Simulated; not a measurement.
# SiO2 (P1): relaxation of the atoms with PBE

Aim: the relaxation of the atoms of SiO2 with PBE.

Program: an electronic-structure code. These are calculated values, not measurements. Logs are shortened: lines on timing, memory, paths and dates and some standing lists are left out, and cuts for length are marked.

### 1 The cell of the first run

The typed cell holds 9 atoms: a = 4.915 Å, b = 4.936 Å, c = 5.431 Å, α = 90.00°, β = 90.00°, γ = 120.43°.

The cell comes from a database or a generator and needn't be the stable form of this composition.

### 2 Relaxation of the atoms, PBE (strained by -1 %)

The input, input.yaml:

```yaml
crystal:
  lattice:
    - [4.9149661767, -0.0245748309, 0.0]
    - [-2.4787655162, 4.2687729832, 0.0]
    - [0.0, 0.0, 5.43130114]
  atoms:
    - { symbol: Si, position: [0.46891141, 0.0, 0.3333333333] }
    - { symbol: Si, position: [0.0, 0.46891141, 0.6666666667] }
    - { symbol: Si, position: [0.53108859, 0.53108859, 0.0] }
    - { symbol: O, position: [0.85582882, 0.58660571, 0.8817756867] }
    - { symbol: O, position: [0.73077689, 0.14417118, 0.5484423533] }
    - { symbol: O, position: [0.41339429, 0.26922311, 0.21510902] }
    - { symbol: O, position: [0.14417118, 0.73077689, 0.4515576467] }
    - { symbol: O, position: [0.58660571, 0.85582882, 0.1182243133] }
    - { symbol: O, position: [0.26922311, 0.41339429, 0.78489098] }
hamiltonian:
  xc: pbe
  pseudopotentials: { kind: paw }
kpoints:
  mp_grid: { grid: [5, 5, 4] }
scf:
  occupations: { method: fermi_dirac, width: 0.05 }
output:
  forces: true
  stress: true
  eigenvalues: true
relax:
  f_tol: 0.01
  max_steps: 40
```

Potentials or basis: built-in PAW.

The run is started by

```bash
$ dft run input.yaml --threads 4 --pin off --max-ram 11264MiB --backend cpu --events-out ev --progress --plain --runs-dir out
```

The log of the run:

```text
Warning: output.stress: scf.convergence.dr2_threshold = 1e-7 eV (the SCF's general default) is looser than the 9e-10 eV advised for a printed stress (1e-10 eV for each atom of the cell: 9). What an SCF threshold leaves in a stress goes as its square root, and in the free energy as the threshold itself, and one threshold admits the most on a small cell: of the crystals measured, under no hybrid functional and no lock of the moments, on runs that ended without the residual-converged pass, on stresses that held no estimate of that error, the worst erred by over 100 MPa in a component at 1e-7 eV an atom and by under 5 at 1e-10. Every solve of this run answers to scf.convergence.dr2_threshold, and the tensor of one is reported: a single SCF on the reported geometry and on this run's grids (its basis.xc_grid and basis.ecutrho_ratio typed), with scf.convergence.dr2_threshold at 9e-10 eV or tighter, prints it and tightens no other solve. Else set scf.convergence.dr2_threshold to 9e-10 eV or tighter. The threshold is an SCF's pass mark: one that does not reach it within its budget of iterations ends unconverged, or closes short of it on a stop that the run arms, and scf.convergence.dr2_threshold's page says what that costs each kind of run
Warning: RAYON_NUM_THREADS=4 ignored (pool sized by the plan → 4); use --threads N
Engine: dft, aarch64-unknown-linux-gnu
Pseudopotentials: kind: paw
Pseudopotential: Si, paw, valence charge 4, recommended cutoff 420 eV (normal), Si.paw
Pseudopotential: O, paw, valence charge 6, recommended cutoff 420 eV (normal), O.paw
Functional definition: PBE
  parameter kappa = 0.804
  parameter beta = 0.06672455060314922
  exchange = pbe_x(kappa = kappa, mu = beta*pi^2/3)
  correlation = pbe_c(beta = beta)
Crystal: 9 atoms, lattice volume = 113.623 Å³
Basis set: ecut = 420 eV, 2205 PW (Γ), exchange–correlation on 72×72×80 points (8 copies of the dense FFT grid, shifted against one another)
Bands: 33, of which v1, the nominal top of the filled ones, is band 24 counted from 1 (23 counted from 0)
Symmetry: 1 space group operations
Space group: P1 (ITA 1), of the structure as read, at distance tolerance 4.8e-5 Å
k-points: 51 of 100 (time reversal used)
Non-local potential: Si, projectors of the file, l = 0: 2, l = 1: 2, l = 2: 2
Non-local potential: O, projectors of the file, l = 0: 2, l = 1: 2, l = 2: 1
PAW form: soft (Blöchl's): semilocal exchange-correlation on the pseudo side does not see the compensation charge
PAW one-centre angular grid: Si, 110 points (default); XC on 64 Gauss nodes
PAW one-centre angular grid: O, 110 points (default); XC on 64 Gauss nodes
Initial density: superposition of atomic densities (neutral atoms: chi_scale 0, normalization atom), corrected by the library's trained network
Initial wavefunctions: pseudopotential atomic-orbital guess
Functional: x = pbe(κ = 0.804, μ = 0.2195149727645171), c = pbe(β = 0.06672455060314922)
SCF iter   1: F=—  HF=-5322.144489 eV  |F-HF|=—  |Δ(HF+E_count)|=         —  Δρ=1.30e-3  dr2=9.86e-4  ethr=1.77e-3  ⟨swp⟩=6.8  Hψ=9117  notcnv=0  defer=42
preconditioner: auto → Resta (q_TF=auto, 2.363 Å⁻¹)  ε∞=3.0  [insulator: Δε(μ)=5.950 eV  Ē_g=16.961 eV  σ=0.050 eV  W_gap=1.00  n_scr=22 (ndim 8)  ℏωp=24.1 eV  f_vac=0.113  D(μ)=0.00/eV (n_scr^D=0)  ε∞_Penn≈3.0]
SCF iter   2: F=—  HF=-5322.146993 eV  |F-HF|=—  |Δ(HF+E_count)|=   2.50e-3  Δρ=5.70e-4  dr2=1.22e-4  ethr=2.05e-6  ⟨swp⟩=2.9  Hψ=3666  notcnv=0  defer=64
SCF iter   3: F=—  HF=-5322.147478 eV  |F-HF|=—  |Δ(HF+E_count)|=   4.86e-4  Δρ=2.05e-4  dr2=2.45e-5  ethr=2.54e-7  ⟨swp⟩=2.1  Hψ=2418  notcnv=0  defer=64
iter 4 did not close the SCF: its close was put off for the readings that it lacked (scf_convergence_deferred on its scf_iter line)
SCF iter   4: F=-5322.147559 eV  HF=-5322.147556 eV  |F-HF|=2.33e-6  |Δ(HF+E_count)|=   7.80e-5  Δρ=4.06e-5  dr2=1.29e-6  ethr=5.10e-8  ⟨swp⟩=2.1  Hψ=2779  notcnv=0  defer=64
iter 5 did not close the SCF: its close was put off for the readings that it lacked (scf_convergence_deferred on its scf_iter line)
SCF iter   5: F=-5322.147559 eV  HF=-5322.147559 eV  |F-HF|=3.80e-7  |Δ(HF+E_count)|=   2.23e-6  Δρ=1.19e-5  dr2=2.01e-7  ethr=2.68e-9  ⟨swp⟩=2.5  Hψ=2837  notcnv=0  defer=64
SCF iter   6: F=-5322.147559 eV  HF=-5322.147559 eV  |F-HF|=6.77e-9  |Δ(HF+E_count)|=   4.37e-7  Δρ=4.18e-6  dr2=1.48e-8  ethr=4.20e-10  ⟨swp⟩=8.8  Hψ=6617  notcnv=0
SCF 1 converged in 6 iterations: F = -5322.147559 eV  dr2 = 1.48e-8
relax step   1: F+E_penalty+E_count = -5322.14755910 eV  Δ(F+E_penalty+E_count) = +0.000e0 eV  max|allowed force component| = 3.659e-1 eV/Å  Δτ_max = 0.0000 Å  (6 SCF iters, dr2 threshold 2.50e-6 eV, accepted)
Initial density: handed on by an earlier stage of this run
Initial wavefunctions: those handed on with the density
iter 1 solved again at ethr=2.64e-6 eV; its pass at ethr=3.10e-3 eV (dr2=1.27e-3 eV) is discarded
SCF iter   1: F=—  HF=-5322.158901 eV  |F-HF|=—  |Δ(HF+E_count)|=         —  Δρ=1.29e-3  dr2=1.37e-3  ethr=2.64e-6  ⟨swp⟩=2.7  Hψ=6019  notcnv=0  defer=115
preconditioner: auto → Resta (q_TF=auto, 2.363 Å⁻¹)  ε∞=3.0  [insulator: Δε(μ)=5.932 eV  Ē_g=16.932 eV  σ=0.050 eV  W_gap=1.00  n_scr=22 (ndim 8)  ℏωp=24.1 eV  f_vac=0.110  D(μ)=0.00/eV (n_scr^D=0)  ε∞_Penn≈3.0]
SCF iter   2: F=—  HF=-5322.158472 eV  |F-HF|=—  |Δ(HF+E_count)|=   4.30e-4  Δρ=5.79e-4  dr2=3.04e-4  ethr=2.64e-6  ⟨swp⟩=2.5  Hψ=2779  notcnv=0  defer=115
SCF iter   3: F=—  HF=-5322.158381 eV  |F-HF|=—  |Δ(HF+E_count)|=   9.02e-5  Δρ=1.89e-4  dr2=2.69e-5  ethr=6.34e-7  ⟨swp⟩=2.0  Hψ=2467  notcnv=0  defer=115
SCF iter   4: F=-5322.158377 eV  HF=-5322.158376 eV  |F-HF|=5.13e-7  |Δ(HF+E_count)|=   4.99e-6  Δρ=4.65e-5  dr2=1.78e-6  ethr=1.74e-8  ⟨swp⟩=11.5  Hψ=8431  notcnv=0
SCF 2 converged in 4 iterations: F = -5322.158377 eV  dr2 = 1.78e-6
relax step   2: F+E_penalty+E_count = -5322.15837690 eV  Δ(F+E_penalty+E_count) = -1.082e-2 eV  max|allowed force component| = 2.727e-1 eV/Å  Δτ_max = 0.0084 Å  (4 SCF iters, dr2 threshold 8.37e-6 eV, accepted)
SCF iter   1: F=—  HF=-5322.189279 eV  |F-HF|=—  |Δ(HF+E_count)|=         —  Δρ=5.97e-3  dr2=2.87e-2  ethr=6.97e-4  ⟨swp⟩=4.2  Hψ=5012  notcnv=0  defer=135
preconditioner: auto → Resta (q_TF=auto, 2.363 Å⁻¹)  ε∞=3.1  [insulator: Δε(μ)=5.828 eV  Ē_g=16.790 eV  σ=0.050 eV  W_gap=1.00  n_scr=22 (ndim 8)  ℏωp=24.1 eV  f_vac=0.105  D(μ)=0.00/eV (n_scr^D=0)  ε∞_Penn≈3.1]
SCF iter   2: F=—  HF=-5322.180723 eV  |F-HF|=—  |Δ(HF+E_count)|=   8.56e-3  Δρ=2.82e-3  dr2=6.95e-3  ethr=5.97e-5  ⟨swp⟩=2.6  Hψ=3040  notcnv=0  defer=135
SCF iter   3: F=—  HF=-5322.178640 eV  |F-HF|=—  |Δ(HF+E_count)|=   2.08e-3  Δρ=8.87e-4  dr2=5.70e-4  ethr=1.45e-5  ⟨swp⟩=2.0  Hψ=2444  notcnv=0  defer=135
SCF iter   4: F=—  HF=-5322.178522 eV  |F-HF|=—  |Δ(HF+E_count)|=   1.18e-4  Δρ=2.28e-4  dr2=3.37e-5  ethr=1.19e-6  ⟨swp⟩=2.0  Hψ=2478  notcnv=0  defer=135
SCF iter   5: F=-5322.178538 eV  HF=-5322.178538 eV  |F-HF|=6.54e-7  |Δ(HF+E_count)|=   1.56e-5  Δρ=4.70e-5  dr2=2.02e-6  ethr=9.68e-9  ⟨swp⟩=12.9  Hψ=8686  notcnv=0
SCF 3 converged in 5 iterations: F = -5322.178538 eV  dr2 = 2.02e-6
relax step   3: F+E_penalty+E_count = -5322.17853826 eV  Δ(F+E_penalty+E_count) = -2.016e-2 eV  max|allowed force component| = 1.608e-2 eV/Å  Δτ_max = 0.0476 Å  (5 SCF iters, dr2 threshold 4.65e-6 eV, accepted)
SCF iter   1: F=—  HF=-5322.178575 eV  |F-HF|=—  |Δ(HF+E_count)|=         —  Δρ=1.72e-4  dr2=2.81e-5  ethr=5.09e-7  ⟨swp⟩=2.2  Hψ=3708  notcnv=0
preconditioner: auto → Resta (q_TF=auto, 2.363 Å⁻¹)  ε∞=3.1  [insulator: Δε(μ)=5.843 eV  Ē_g=16.800 eV  σ=0.050 eV  W_gap=1.00  n_scr=22 (ndim 8)  ℏωp=24.1 eV  f_vac=0.103  D(μ)=0.00/eV (n_scr^D=0)  ε∞_Penn≈3.1]
SCF iter   2: F=—  HF=-5322.178566 eV  |F-HF|=—  |Δ(HF+E_count)|=   8.52e-6  Δρ=7.89e-5  dr2=6.98e-6  ethr=5.85e-8  ⟨swp⟩=2.0  Hψ=2994  notcnv=0
SCF iter   3: F=—  HF=-5322.178565 eV  |F-HF|=—  |Δ(HF+E_count)|=   1.21e-6  Δρ=3.80e-5  dr2=1.19e-6  ethr=1.45e-8  ⟨swp⟩=2.1  Hψ=2454  notcnv=0
SCF iter   4: F=-5322.178565 eV  HF=-5322.178565 eV  |F-HF|=5.59e-8  |Δ(HF+E_count)|=   1.07e-7  Δρ=8.99e-6  dr2=6.96e-8  ethr=2.08e-10  ⟨swp⟩=7.6  Hψ=8195  notcnv=0
SCF 4 converged in 4 iterations: F = -5322.178565 eV  dr2 = 6.96e-8
relax step   4: F+E_penalty+E_count = -5322.17856515 eV  Δ(F+E_penalty+E_count) = -2.689e-5 eV  max|allowed force component| = 1.094e-3 eV/Å  Δτ_max = 0.0014 Å  (4 SCF iters, accepted)
SCF converged after 4 iterations
Free energy (F): -5322.178565 eV
Harris-Foulkes:  -5322.178565 eV  (|F-HF|=5.59e-8)
Internal energy: -5322.178565 eV  (E = F + TS)
E sigma→0 (E₀):  -5322.178565 eV
Fermi energy:    5.498675 eV
--- Per-component energies (eV) ---
  E_band       = -203.062108
  E_kinetic    = 1205.847806
  E_local      = -2914.292126  (includes V_loc(G=0)·N_el)
  E_nonlocal   = 359.964256
  E_hartree    = 1042.849562
  E_xc         = -612.562572
  E_vxc        = -711.006185  (∫ρ·V_xc dr)
  E_paw        = -2493.286652  (= ΣΔE_a)
  E_vpaw       = -229.295025  (= ΣTr[D̂ρ^β])
  E_aug_tail   = 0.015548  (compensation charges beyond the density's cutoff)
  E_ewald      = -1910.714386
  E_smearing   = -0.000000  (= −TS)
  E_closure    = 0.000000  (closes the sum)
  Σ components = -5322.178565   (vs F -5322.178565, Δ=0.00e0)
--- Forces (eV/Å), atoms counted from 1 ---
  atom   1  Si     0.00013683    -0.00014241     0.00062633
  atom   2  Si    -0.00082608     0.00077759    -0.00038396
  atom   3  Si     0.00061937     0.00108916    -0.00018943
  atom   4  O     -0.00072631    -0.00028946    -0.00017328
  atom   5  O     -0.00051884    -0.00041990    -0.00035790
  atom   6  O     -0.00032651    -0.00012137     0.00038863
  atom   7  O      0.00044550    -0.00009301     0.00039848
  atom   8  O      0.00046368    -0.00059057    -0.00023426
  atom   9  O      0.00073479    -0.00025455    -0.00007719
  max |Σ_I F_I| component: 4.45e-5 eV/Å
--- Stress (GPa, compression-positive) ---
        2.170303       0.354981      -0.142138
        0.354981       2.164910       0.000030
       -0.142138       0.000018       2.002702
  P = ⅓ Tr σ = 2.1126 GPa (21.126 kbar)
--- Band table (eV; the first three rows and the last of 51) ---
  k-point 0: bands = ["-16.7833", "-15.2923", "-15.2818", "-14.6424", "-14.6363", "-14.6236", "-5.5915", "-5.5659", "-2.8134", "-2.7783", "-2.5871", "-2.5720", "-0.3730", "-0.3456", "-0.0998", "0.1330", "1.1099", "1.1343", "1.1532", "1.4895", "1.4976", "1.7252", "2.2124", "2.2538", "8.3458", "11.6895", "11.7259", "12.2362", "12.3088", "13.4626", "13.9986", "14.6856", "14.7889"]
  k-point 1: bands = ["-16.6631", "-15.8281", "-14.8512", "-14.6468", "-14.6315", "-14.6211", "-6.3469", "-4.5677", "-3.0401", "-2.8613", "-2.8337", "-2.2155", "-0.4444", "-0.1229", "-0.0341", "0.3246", "0.8400", "0.9907", "1.0730", "1.1141", "1.4195", "1.8869", "2.3170", "2.4024", "8.9501", "11.5487", "11.6105", "11.7562", "12.7221", "13.1663", "13.6702", "14.3828", "14.4712"]
  k-point 2: bands = ["-16.3266", "-16.3199", "-14.6805", "-14.6472", "-14.6331", "-14.6161", "-6.6348", "-3.6304", "-3.6245", "-2.9604", "-2.9381", "-2.0176", "-0.1669", "-0.1432", "-0.0597", "0.5472", "0.5768", "0.7756", "0.7981", "1.1033", "1.2941", "2.2200", "2.2509", "2.4391", "10.2975", "10.3223", "11.5535", "12.0839", "12.1182", "13.1900", "13.9626", "13.9983", "14.0322"]
  k-point 50: bands = ["-16.3770", "-15.7958", "-15.1824", "-14.7158", "-14.6842", "-14.6482", "-5.8155", "-4.6364", "-3.5228", "-2.7555", "-2.4556", "-2.2316", "-0.6226", "-0.2401", "-0.0513", "0.2678", "0.5938", "0.9455", "1.1492", "1.3840", "1.5703", "1.7424", "2.1396", "2.3969", "10.2218", "11.6010", "12.0142", "12.2868", "12.7033", "12.8824", "13.2277", "13.9878", "14.2722"]
--- Relaxed structure (4 steps of the walk, 4 accepted, 0 SCFs on fresh bases) ---
  F+E_penalty+E_count = -5322.17856515 eV   max|allowed force component| = 1.094e-3 eV/Å
  atoms:
    - { symbol: Si, position: [0.4661925956953345, -0.0007898940399906776, 0.33268196598010047] }
    - { symbol: Si, position: [-0.00039801537251618613, 0.46731099577328306, 0.6669891823104966] }
    - { symbol: Si, position: [0.5345614066808271, 0.5341700408096536, 0.00032984799291671177] }
    - { symbol: O, position: [0.8652444288968129, 0.5925644235039337, 0.886110444735608] }
    - { symbol: O, position: [0.72346365171924, 0.13643572863310177, 0.5550936861423925] }
    - { symbol: O, position: [0.41047037609611825, 0.27074108340367947, 0.21742564597875494] }
    - { symbol: O, position: [0.13425050578089032, 0.7240289117811034, 0.4449592576207379] }
    - { symbol: O, position: [0.5923693342510393, 0.8625114699726797, 0.11598189010137978] }
    - { symbol: O, position: [0.2738457162522533, 0.41302724016255593, 0.7804280791376128] }
```

Run time: 16 s. Hardware: 4 threads of Arm Neoverse V2, shared host; peak memory 0.47 GiB.

What came out:

| Quantity | Value |
| --- | --- |
| Free energy | -5322.1786 eV |
| Energy gained by relaxing | 3.4 meV/atom |
| Ionic steps | 4 |
| Pressure after relaxing | 2.1 GPa |
| Band gap on the k mesh | 5.84 eV, indirect (least direct gap 6.09 eV) |

Step by step:
| step | energy change (eV) | largest force (eV/Å) |
| --- | --- | --- |
| 1 | 0.0000 | 0.3904 |
| 2 | -0.0108 | 0.2955 |
| 3 | -0.0310 | 0.0191 |
| 4 | -0.0310 | 0.0013 |

Final structure:
```cif
data_structure
_symmetry_space_group_name_H-M 'P 1'
_symmetry_Int_Tables_number 1
_cell_length_a 4.9150
_cell_length_b 4.9363
_cell_length_c 5.4313
_cell_angle_alpha 90.000
_cell_angle_beta 90.000
_cell_angle_gamma 120.429
_cell_volume 113.62
loop_
_atom_site_label
_atom_site_type_symbol
_atom_site_fract_x
_atom_site_fract_y
_atom_site_fract_z
_atom_site_occupancy
Si1 Si 0.46619 0.99921 0.33268 1
Si2 Si 0.99960 0.46731 0.66699 1
Si3 Si 0.53456 0.53417 0.00033 1
O1 O 0.86524 0.59256 0.88611 1
O2 O 0.72346 0.13644 0.55509 1
O3 O 0.41047 0.27074 0.21743 1
O4 O 0.13425 0.72403 0.44496 1
O5 O 0.59237 0.86251 0.11598 1
O6 O 0.27385 0.41303 0.78043 1
```

Caveat: odd divisions of the mesh miss points on the zone boundary, where band edges often lie, so the gap on the mesh can be too wide; the pressure holds a Pulay correction of +0.6 GPa for the finite cutoff; the thresholds are loose for stress.
